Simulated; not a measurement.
**MnAu4 (I4/m): magnetic orders compared**

One table from this session's results is given with a row withheld; the runs are named, their logs left out.

Method: DFT LDA, scalar-relativistic, plane waves, PAW.

## Starting point

It takes space group I4/m (No. 87, tetragonal). Conventional cell: a = 6.365 Å, b = 6.365 Å, c = 3.917 Å, α = 90.00°, β = 90.00°, γ = 90.00°. Mn (site symmetry 4/m) is surrounded by 12 Au at 2.79 to 2.85 Å. Around Au (site symmetry m) lie 9 Au at 2.78 to 2.91 Å and 3 Mn at 2.79 to 2.85 Å.

As a file:

```cif
data_structure
_symmetry_space_group_name_H-M 'I4/m'
_symmetry_Int_Tables_number 87
_cell_length_a 6.3655
_cell_length_b 6.3655
_cell_length_c 3.9174
_cell_angle_alpha 90.000
_cell_angle_beta 90.000
_cell_angle_gamma 90.000
_cell_volume 158.73
loop_
_atom_site_label
_atom_site_type_symbol
_atom_site_symmetry_multiplicity
_atom_site_Wyckoff_symbol
_atom_site_fract_x
_atom_site_fract_y
_atom_site_fract_z
_atom_site_occupancy
Mn1 Mn 2 a 0.00000 0.00000 0.00000 1
Au1 Au 8 h 0.79497 0.39822 0.00000 1
```

An earlier run at LDA left this cell at 15.873 Å³/atom and 0.01 GPa (12×12×12 mesh).

Set-up of the first run:

Contents of input.yaml:

```yaml
crystal:
  lattice:
    - [6.3654509283, 0.0, 0.0]
    - [0.0, 6.3654509283, 0.0]
    - [0.0, 0.0, 3.9174267426]
  atoms:
    - { symbol: Mn, position: [0.0, 0.0, 0.0], spin: 3.5 }
    - { symbol: Au, position: [0.2949676677, 0.1017835129, 0.5] }
    - { symbol: Au, position: [-0.1017835129, 0.2949676677, 0.5] }
    - { symbol: Au, position: [0.6017835129, 0.2050323323, 0.0] }
    - { symbol: Au, position: [0.2050323323, 0.3982164871, 0.0] }
    - { symbol: Mn, position: [0.5, 0.5, 0.5], spin: 3.5 }
    - { symbol: Au, position: [0.7949676677, 0.6017835129, 1.0] }
    - { symbol: Au, position: [0.3982164871, 0.7949676677, 1.0] }
    - { symbol: Au, position: [1.1017835129, 0.7050323323, 0.5] }
    - { symbol: Au, position: [0.7050323323, 0.8982164871, 0.5] }
basis:
  ecutwfc: 420
  ecutrho_ratio: 4
kpoints:
  mp_grid: { grid: [6, 6, 8] }
hamiltonian:
  xc: lda
scf:
  occupations: { method: gaussian, width: 0.05 }
  lower_state_search: "off"
output:
  forces: true
  stress: true
  eigenvalues: true
  populations: true
magnetization:
  spin_polarized: true
```

On the command line:

```
> dft run input.yaml --threads 4 --pin off --max-ram 10240MiB --backend cpu --events-out ev --progress --plain --runs-dir out
```

Among the steps run: Ferromagnetic, larger cell; Antiferromagnetic, propagation vector (1, -1, -1); Antiferromagnetic, propagation vector (1/2, -1/2, 0); No spin polarisation.

One of the session's tables, all rows but one given; the rest of the session is left out.

It belongs to the step «The orders side by side». 

```
                                               order  above the lowest (meV/atom)  largest moment (μB)  pressure (GPa)
                                       ferromagnetic                            ?                    ?               ?
   antiferromagnetic, propagation vector (1, -1, -1)                         28.4                 3.82             1.1
antiferromagnetic, propagation vector (1/2, -1/2, 0)                         24.6                 3.79             0.8
                                no spin polarisation                        338.7                 0.00            -5.9
```

Estimate the missing values for ferromagnetic.

The run gave: above the lowest (meV/atom): 0.0; largest moment (μB): 3.75; pressure (GPa): 0.0. In the column «above the lowest (meV/atom)» it is the lowest.

The first row is the run of the earlier session that started with parallel moments (-11060.2121 eV/atom).

Caveats from the session: Only these orders were tried, at zero temperature; the one found in experiment may not be among them.

Wall time of the runs, where recorded: LDA single point (5 runs, 5 to 10 atoms), 13 to 80 s each; LDA cell relaxation (5 atoms), 5.2 min. They ran on 4 threads of Arm Neoverse V1. This isn't a like-for-like benchmark. The hosts were shared, and the program was a development build.
